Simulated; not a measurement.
What does this script print? It uses the program's Python interface.

`run_bands.py`:
```python
from collections import Counter
import json
import warnings

import dft as az
from ase import Atoms
import matplotlib.pyplot as plt
import numpy as np

warnings.simplefilter('ignore', az.DeckWarning)

atoms = Atoms(
    ['Al', 'Al', 'P', 'P'],
    scaled_positions=[
        [1 / 3, 2 / 3, 6.9e-05],
        [2 / 3, 1 / 3, 0.500069],
        [1 / 3, 2 / 3, 0.374931],
        [2 / 3, 1 / 3, 0.874931],
    ],
    cell=[
        [3.86348279, 0.0, 0.0],
        [-1.93174139, 3.34587424, 0.0],
        [0.0, 0.0, 6.34144315],
    ],
    pbc=True,
)
crystal = az.Crystal.from_ase(atoms)

path = [
    ('G', (0.0, 0.0, 0.0)),
    ('M', (0.5, 0.0, 0.0)),
    ('K', (0.33333, 0.33333, 0.0)),
    ('G', (0.0, 0.0, 0.0)),
    ('A', (0.0, 0.0, 0.5)),
    ('L', (0.5, 0.0, 0.5)),
]
setup = (
    crystal.calculation()
    .kpoints(6, 6, 4)
    .functional(az.Functional.PBESOL)
    .occupations('fixed')
    .band_structure([point for _, point in path], intervals=8)
    .scf(extra_bands=10)
)
result = setup.run(events_out='events.ndjson')
r = result.report
with open('events.ndjson') as stream:
    kinds = Counter(json.loads(line)['event'] for line in stream)
print('events:', {kind: kinds[kind] for kind in ('scf_iter', 'scf_done', 'notice', 'finished')})

energy = r['free_energy_ev']
print('F of the AlP cell: {:.6f} eV = {:.6f} Ry = {:.6f} Ha'.format(energy, energy / 13.605693, energy / 27.211386))
print('Fermi level {:.4f} eV, {} k-points, {} symmetry operations'.format(r['fermi_energy_ev'], r['n_kpoints'], r['n_symmetry_ops']))

bands = result.band_structure()
fermi = bands.fermi_energy_ev
print(f'zero of the bands: {fermi:.3f} eV, the Fermi level found on the SCF mesh')
reciprocal = 2 * np.pi * np.linalg.inv(result.lattice.cell_ang).T
steps = np.linalg.norm(np.diff(bands.kpoints_frac @ reciprocal, axis=0), axis=1)
distance = np.concatenate([[0], np.cumsum(steps)])
fig, ax = plt.subplots(figsize=(5, 4))
for channel, colour in zip(bands.channels, ('C0', 'C3')):
    ax.plot(distance, channel.eigenvalues_ev - fermi, colour, lw=1)
ax.set_xticks(distance[::8], [label for label, _ in path])
ax.set(ylim=(-8, 8), ylabel='E - E_F (eV)', xlim=(0, distance[-1]))
ax.grid(axis='x')
fig.savefig('bands.png', dpi=100)
first = bands.channels[0].eigenvalues_ev - fermi
near = np.argsort(np.abs(first.mean(axis=0)))[:4]
for band in sorted(near):
    print(f'band {band + 1}: {first[:, band].min():.3f} to {first[:, band].max():.3f} eV')
```

`python run_bands.py` gives:
```text
events: {'scf_iter': 6, 'scf_done': 1, 'notice': 2, 'finished': 1}
F of the AlP cell: -2531.449248 eV = -186.058090 Ry = -93.029045 Ha
Fermi level 5.0275 eV, 21 k-points, 12 symmetry operations
zero of the bands: 5.027 eV, the Fermi level found on the SCF mesh
band 5: -4.156 to -0.513 eV
band 6: -3.372 to -0.114 eV
band 7: -2.632 to 0.000 eV
band 8: -2.466 to 0.000 eV
```

Caveats:
- Total energies depend on the potentials; only differences at equal settings carry meaning. A total without «per atom» is that of the cell as typed.
- The Fermi level of a run with fixed occupations marks the highest occupied state on its mesh, not mid-gap.
- The zero of the levels is a convention of the potentials, so an absolute Fermi energy is no work function.
- This cell is a computed structure, which may not be the phase found in nature.
- Gaps and levels are Kohn-Sham values on a finite set of k-points.
- The whole script took 4.9 s on 1 thread of Intel(R) Xeon(R) Processor @ 2.30GHz, with other jobs on the host, peak memory 0.54 GiB.
